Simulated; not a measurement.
# SnTe (Fm-3m): notebook, part 2 of 2

Earlier steps stand in the parts before.

## Step 3: Band structure, PBE, spin-orbit coupling, no magnetisation

input.yaml

```yaml
crystal:
  lattice:
    - [0.0, 3.15085, 3.15085]
    - [3.15085, 0.0, 3.15085]
    - [3.15085, 3.15085, 0.0]
  atoms:
    - { symbol: Te, position: [0.5, 0.5, 0.5] }
    - { symbol: Sn, position: [0.0, 0.0, 0.0] }
hamiltonian:
  xc: pbe
  pseudopotentials: { kind: paw_fr }
magnetization:
  noncollinear: true
  spin_orbit: true
kpoints:
  mp_grid: { grid: [7, 7, 7] }
  band_path:
    path:
      - [[0.0, 0.0, 0.0], [0.5, 0.0, 0.5], [0.5, 0.25, 0.75], [0.375, 0.375, 0.75], [0.0, 0.0, 0.0], [0.5, 0.5, 0.5], [0.625, 0.25, 0.625], [0.5, 0.25, 0.75], [0.5, 0.5, 0.5], [0.375, 0.375, 0.75]]
      - [[0.625, 0.25, 0.625], [0.5, 0.0, 0.5]]
    npoints: 14
scf:
  occupations: { method: fermi_dirac, width: 0.05 }
  n_extra_bands: 6
output:
  forces: true
  stress: true
  eigenvalues: true
  fatbands: false
```

Potentials or basis: built-in PAW.

On the command line:

```
dft run input.yaml --threads 2 --pin off --max-ram 5120MiB --backend cpu --events-out ev --progress --plain --runs-dir out
```

What it wrote:

```text
Warning: RAYON_NUM_THREADS=2 ignored (pool sized by the plan → 2); use --threads N
scf.n_extra_bands = 6 over 30 filled bands (N_el = 30.0): the run solves 36 bands
Engine: dft, aarch64-unknown-linux-gnu
Pseudopotentials: kind: paw_fr
Pseudopotential: Te, paw_fr, valence charge 16, recommended cutoff 420 eV (normal), Te.paw#standard-fr
Pseudopotential: Sn, paw_fr, valence charge 14, recommended cutoff 420 eV (normal), Sn.paw#standard-fr
Functional definition: PBE
  parameter kappa = 0.804
  parameter beta = 0.06672455060314922
  exchange = pbe_x(kappa = kappa, mu = beta*pi^2/3)
  correlation = pbe_c(beta = beta)
non-collinear run that drives no moment, with spin-orbit: no starting moment large enough to seed its density (crystal.atoms[].spin), no starting occupations that ask for one, no magnetisation constraint and no magnetic field, so the semilocal B_xc is pinned to zero
Crystal: 2 atoms, lattice volume = 62.562 Å³
Basis set: ecut = 420 eV, 1243 PW (Γ), exchange–correlation on 60×60×60 points (8 copies of the dense FFT grid, shifted against one another)
Bands: 36, of which v1, the nominal top of the filled ones, is band 30 counted from 1 (29 counted from 0)
Symmetry: 48 space group operations + 48 with time reversal
Magnetic group: BNS 225.117 (UNI 1619), of the structure as read, at distance tolerance 4.0e-5 Å
k-points: 20 of 343
Projection manifold: j_resolved (fully-relativistic pseudo-atomic orbitals)
Non-local potential: Te, projectors of the file, l = 0: 2, l = 1: 4, l = 2: 4, l = 3: 4
Non-local potential: Sn, projectors of the file, l = 0: 2, l = 1: 4, l = 2: 4, l = 3: 4
PAW form: soft (Blöchl's): semilocal exchange-correlation on the pseudo side does not see the compensation charge
PAW one-centre angular grid: Te, 590 points (default); XC on 64 Gauss nodes
PAW one-centre angular grid: Sn, 590 points (default); XC on 64 Gauss nodes
Initial density: superposition of atomic densities (chi_scale 0.1, normalization cell, long waves kept (reshape's long-wave potential 0.00 eV rms))
Initial wavefunctions: pseudopotential atomic-orbital guess
Functional: x = pbe(κ = 0.804, μ = 0.2195149727645171), c = pbe(β = 0.06672455060314922)
SCF iter   1: F=—  HF=-13009.579404 eV  |F-HF|=—  |Δ(HF+E_count)|=         —  Δρ=1.12e-2  dr2=8.18e-2  dr2_m=0.00e0 (ungated)  ethr=3.10e-3  |M|=0.00e0 ∫|m|=0.00e0 μB  |m|>n=0.0e0 m-floor=0.0e0 τ_xc=0.0e0  β_m=0.30  ⟨swp⟩=10.4  Hψ=1999  notcnv=0
preconditioner: auto → none  [insulator: Δε(μ)=0.477 eV  Ē_g=8.040 eV  σ=0.050 eV  W_gap=0.98  n_scr=14 (ndim 8)  ℏωp=14.8 eV  f_vac=0.000  D(μ)=0.02/eV (n_scr^D=0)  ε∞_Penn≈4.4]
SCF iter   2: F=—  HF=-13009.575434 eV  |F-HF|=—  |Δ(HF+E_count)|=   3.97e-3  Δρ=7.53e-3  dr2=3.20e-2  dr2_m=0.00e0 (ungated)  ethr=2.73e-4  |M|=0.00e0 ∫|m|=0.00e0 μB  |m|>n=0.0e0 m-floor=0.0e0 τ_xc=0.0e0  β_m=0.53  ⟨swp⟩=2.0  Hψ=486  notcnv=0  defer=14
SCF iter   3: F=—  HF=-13009.578481 eV  |F-HF|=—  |Δ(HF+E_count)|=   3.05e-3  Δρ=1.56e-3  dr2=1.80e-3  dr2_m=0.00e0 (ungated)  ethr=1.07e-4  |M|=0.00e0 ∫|m|=0.00e0 μB  |m|>n=0.0e0 m-floor=0.0e0 τ_xc=0.0e0  β_m=0.52  ⟨swp⟩=2.0  Hψ=658  notcnv=0  defer=16
SCF iter   4: F=—  HF=-13009.578571 eV  |F-HF|=—  |Δ(HF+E_count)|=   9.02e-5  Δρ=4.53e-4  dr2=8.63e-5  dr2_m=0.00e0 (ungated)  ethr=6.01e-6  |M|=0.00e0 ∫|m|=0.00e0 μB  |m|>n=0.0e0 m-floor=0.0e0 τ_xc=0.0e0  β_m=0.67  ⟨swp⟩=2.0  Hψ=447  notcnv=0  defer=16
SCF iter   5: F=—  HF=-13009.578584 eV  |F-HF|=—  |Δ(HF+E_count)|=   1.25e-5  Δρ=1.25e-4  dr2=9.09e-6  dr2_m=0.00e0 (ungated)  ethr=2.88e-7  |M|=0.00e0 ∫|m|=0.00e0 μB  |m|>n=0.0e0 m-floor=0.0e0 τ_xc=0.0e0  β_m=0.54  ⟨swp⟩=2.0  Hψ=650  notcnv=0  defer=16
SCF iter   6: F=—  HF=-13009.578578 eV  |F-HF|=—  |Δ(HF+E_count)|=   5.76e-6  Δρ=3.94e-5  dr2=6.84e-7  dr2_m=0.00e0 (ungated)  ethr=3.03e-8  |M|=0.00e0 ∫|m|=0.00e0 μB  |m|>n=0.0e0 m-floor=0.0e0 τ_xc=0.0e0  β_m=0.77  ⟨swp⟩=2.0  Hψ=564  notcnv=0  defer=16
SCF iter   7: F=-13009.578578 eV  HF=-13009.578578 eV  |F-HF|=1.02e-8  |Δ(HF+E_count)|=   2.81e-7  Δρ=7.49e-6  dr2=2.81e-8  dr2_m=0.00e0 (ungated)  ethr=3.33e-10  |M|=0.00e0 ∫|m|=0.00e0 μB  |m|>n=0.0e0 m-floor=0.0e0 τ_xc=0.0e0  ⟨swp⟩=9.3  Hψ=1715  notcnv=0
SCF 1 converged in 7 iterations: F = -13009.578578 eV  dr2 = 2.81e-8
NSCF: frozen V_eff on 142 k-points
SCF converged after 7 iterations
Magnetization: |M| = 0.0000 μB,  M = (+0.0000, +0.0000, +0.0000) μB
Absolute magnetization: 0.0000 μB (∫|m|)
  site 0: m = (+0.0000, +0.0000, +0.0000) μB, |m| = 0.0000 μB  (R = 1.30 Å)
  site 1: m = (+0.0000, +0.0000, +0.0000) μB, |m| = 0.0000 μB  (R = 1.30 Å)
Free energy (F): -13009.578578 eV
Harris-Foulkes:  -13009.578578 eV  (|F-HF|=1.02e-8)
Internal energy: -13009.578238 eV  (E = F + TS)
E sigma→0 (E₀):  -13009.578408 eV
Entropy (-TS):   -0.000340 eV (-0.170 meV/atom)
Fermi energy:    9.666414 eV
--- Per-component energies (eV) ---
  E_band       = -353.073322
  E_kinetic    = 366.588033
  E_local      = -2153.094683  (includes V_loc(G=0)·N_el)
  E_nonlocal   = -342.325632
  E_hartree    = 1353.781973
  E_xc         = -508.183940
  E_vxc        = -201.219330  (∫ρ·V_xc dr)
  E_paw        = -8800.853306  (= ΣΔE_a)
  E_vpaw       = -730.576798  (= ΣTr[D̂ρ^β])
  E_aug_tail   = -0.000158  (compensation charges beyond the density's cutoff)
  E_ewald      = -2925.490525
  E_smearing   = -0.000340  (= −TS)
  E_closure    = 0.000000  (closes the sum)
  Σ components = -13009.578578   (vs F -13009.578578, Δ=0.00e0)
--- Forces (eV/Å), atoms counted from 1 ---
  atom   1  Te     0.00000000    -0.00000000    -0.00000000
  atom   2  Sn    -0.00000000     0.00000000     0.00000000
  max |Σ_I F_I| component: 2.63e-29 eV/Å
--- Stress (GPa, compression-positive) ---
        2.219427      -0.000000       0.000000
       -0.000000       2.219427       0.000000
       -0.000000      -0.000000       2.219427
  P = ⅓ Tr σ = 2.2194 GPa (22.194 kbar)
--- Band table (eV; the first three rows and the last of 20) ---
  k-point 0: bands = ["-28.2295", "-28.2295", "-28.2295", "-28.2295", "-26.7661", "-26.7661", "-26.7661", "-26.7661", "-26.7636", "-26.7636", "-12.8162", "-12.8162", "-12.8162", "-12.8162", "-11.7797", "-11.7797", "-11.7797", "-11.7797", "-11.7763", "-11.7763", "-3.1133", "-3.1133", "5.0193", "5.0193", "6.9620", "6.9620", "7.8031", "7.8031", "7.8031", "7.8031", "12.4588", "12.4588", "13.3036", "13.3036", "13.3036", "13.3036"]
  k-point 1: bands = ["-28.2295", "-28.2295", "-28.2294", "-28.2294", "-26.7661", "-26.7661", "-26.7659", "-26.7659", "-26.7635", "-26.7635", "-12.8165", "-12.8165", "-12.8157", "-12.8157", "-11.7807", "-11.7807", "-11.7792", "-11.7792", "-11.7755", "-11.7755", "-2.9424", "-2.9424", "4.1246", "4.1246", "7.1539", "7.1539", "7.8294", "7.8294", "8.2641", "8.2641", "11.7454", "11.7454", "12.4189", "12.4189", "12.4364", "12.4364"]
  k-point 2: bands = ["-28.2294", "-28.2294", "-28.2292", "-28.2292", "-26.7661", "-26.7661", "-26.7656", "-26.7656", "-26.7632", "-26.7632", "-12.8171", "-12.8171", "-12.8147", "-12.8147", "-11.7830", "-11.7830", "-11.7781", "-11.7781", "-11.7735", "-11.7735", "-2.4742", "-2.4742", "2.6531", "2.6531", "7.3323", "7.3323", "7.9342", "7.9342", "8.9470", "8.9470", "10.6221", "10.6221", "11.1599", "11.1599", "11.1854", "11.1854"]
  k-point 19: bands = ["-28.2291", "-28.2291", "-28.2290", "-28.2290", "-26.7658", "-26.7658", "-26.7655", "-26.7655", "-26.7628", "-26.7628", "-12.8164", "-12.8164", "-12.8146", "-12.8146", "-11.7847", "-11.7847", "-11.7789", "-11.7789", "-11.7698", "-11.7698", "-1.4774", "-1.4774", "2.2062", "2.2062", "4.7012", "4.7012", "5.4369", "5.4369", "8.4496", "8.4496", "10.8550", "10.8550", "13.8024", "13.8024", "14.7347", "14.7347"]
```

Wall time 18 s (2 threads of Arm Neoverse V2, shared host); peak memory 0.6 GiB.

What came out:

* Free energy: -13009.5786 eV
* Pressure: 2.2 GPa
* Band gap along the path: 0.20 eV, indirect (least direct gap 0.26 eV)

Levels at the corners of the path, in eV from the Fermi level:
| point | band 26 | band 27 | band 28 | band 29 | band 30 | band 31 | band 32 | band 33 | band 34 | band 35 |
| --- | --- | --- | --- | --- | --- | --- | --- | --- | --- | --- |
| Γ | -2.70 | -1.86 | -1.86 | -1.86 | -1.86 | 2.79 | 2.79 | 3.64 | 3.64 | 3.64 |
| X | -5.59 | -3.96 | -3.96 | -3.52 | -3.52 | 2.20 | 2.20 | 4.55 | 4.55 | 5.29 |
| W | -4.92 | -4.75 | -4.75 | -0.82 | -0.82 | 0.85 | 0.85 | 4.53 | 4.53 | 4.76 |
| K | -5.19 | -3.31 | -3.31 | -2.64 | -2.64 | 2.82 | 2.82 | 3.29 | 3.29 | 4.23 |
| Γ | -2.70 | -1.86 | -1.86 | -1.86 | -1.86 | 2.79 | 2.79 | 3.64 | 3.64 | 3.64 |
| L | -2.13 | -1.54 | -1.54 | -0.10 | -0.10 | 0.16 | 0.16 | 0.33 | 0.33 | 0.55 |
| U | -5.19 | -3.31 | -3.31 | -2.64 | -2.64 | 2.82 | 2.82 | 3.29 | 3.29 | 4.23 |
| W | -4.92 | -4.75 | -4.75 | -0.82 | -0.82 | 0.85 | 0.85 | 4.53 | 4.53 | 4.76 |
| L | -2.13 | -1.54 | -1.54 | -0.10 | -0.10 | 0.16 | 0.16 | 0.33 | 0.33 | 0.55 |
| K | -5.19 | -3.31 | -3.31 | -2.64 | -2.64 | 2.82 | 2.82 | 3.29 | 3.29 | 4.23 |
| U | -5.19 | -3.31 | -3.31 | -2.64 | -2.64 | 2.82 | 2.82 | 3.29 | 3.29 | 4.23 |
| X | -5.59 | -3.96 | -3.96 | -3.52 | -3.52 | 2.20 | 2.20 | 4.55 | 4.55 | 5.29 |

Caveat: this odd mesh misses L, where the gap lies, so gap, dielectric constants and Born charges aren't listed.

## Step 4: How close it comes

Step 2. Against the measured gap of SnTe, 0.18 eV (direct; 300 K; a printed reference work, textbook), the calculated 0.10 eV is off by -0.08 eV. Spin-orbit coupling on Sn, Te is left out. The value is that of LDA on a finite k mesh, which can miss the band edges, without temperature or zero-point motion. Semilocal functionals fall short of measured gaps as a rule.

Step 3. Measured direct gap of SnTe: 0.18 eV (direct; 300 K; a printed reference work, textbook). This calculation gives 0.26 eV (+0.08 eV). The value is that of PBE, without temperature or zero-point motion.
